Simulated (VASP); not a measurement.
# ZnSe: 2 changes to a working input (energy and pressure at two fixed cells)

ZnSe, R3m (no. 160), 2 atoms in the cell. SCAN; PAW potentials Se, Zn (PBE set).

The cell is changed on purpose: last atom moved by 0.05 Å along a1+a2+a3.

This input works:

INCAR:
```
SYSTEM = ZnSe
PREC     = Accurate       ! precision mode
ENCUT    = 520            ! plane-wave cutoff, eV
EDIFF    = 1E-7           ! SCF threshold, eV
ISMEAR   = 0              ! smearing method
SIGMA    = 0.02           ! smearing width, eV
LREAL    = .False.        ! projectors in reciprocal space
LASPH    = .True.         ! aspherical terms in the spheres
GGA_COMPAT= .False.      
ALGO     = Normal         ! electronic algorithm
NELM     = 150            ! most SCF steps
ISIF     = 2              ! what is computed and relaxed
LWAVE    = .False.        ! write WAVECAR
LCHARG   = .False.        ! write CHGCAR
METAGGA  = SCAN           ! meta-GGA
LMIXTAU  = .True.       
NBANDS   = 16             ! bands
KPAR     = 4            
LMAXTAU  = 6             
```

KPOINTS:
```
Automatic mesh
0
Gamma
  6 6 6
  0 0 0
```

POSCAR.step1:
```
ZnSe
1.0
    0.0000000000      2.8618592506      2.8618592506
    2.8618592506      0.0000000000      2.8618592506
    2.8618592506      2.8618592506      0.0000000000
Se Zn
1 1
Direct
    0.7500000000      0.7500000000      0.7500000000
    0.0050934300      0.0050934300      0.0050934300
```

POSCAR.step2:
```
ZnSe
1.0
    0.0000000000      2.8338000000      2.8338000000
    2.8338000000      0.0000000000      2.8338000000
    2.8338000000      2.8338000000      0.0000000000
Se Zn
1 1
Direct
    0.7500000000      0.7500000000      0.7500000000
    0.0050934300      0.0050934300      0.0050934300
```

Commands (each step's output is kept before the next begins):
```
cat potpaw_PBE.64/Se/POTCAR potpaw_PBE.64/Zn/POTCAR > POTCAR
cp POSCAR.step1 POSCAR
mpirun -np 4 vasp_std > vasp.out
rm WAVECAR CHG
cp POSCAR.step2 POSCAR
mpirun -np 4 vasp_std > vasp.out
```

Change A:

```
- NELM = 150
+ NELM = 5
```

Change B:

```
(all steps)
- ENCUT = 520
+ ENCUT = 150
```

How does each of the changed runs end?

## Answer

- A: The electronic loop stops at its limit of 5 steps (NELM) without converging; the working input needs 19. Too few electronic steps.
- B: The run ends normally, but its results are wrong: pressure -207.96 in place of -0.29 GPa; energy difference -130.9 in place of 5.9 meV/atom; gap on the mesh 1.482 in place of 1.708 eV. Cutoff far too low.

NELM ends the electronic loop before EDIFF is reached. The energy and forces of such a run aren't to be used.

The working inputs serve as the yardstick here. Their own meshes and cutoffs needn't be converged.

Timing: 4 timed runs behind this (inputs of 2 atoms; 1 unconverged or failed) lasted 15 s to 74 min of wall time each, on 4 MPI ranks of Intel Xeon Platinum 8259CL (Skylake/Cascade Lake). Among them: SCAN relaxation, 74 min. The hosts were shared with other jobs.
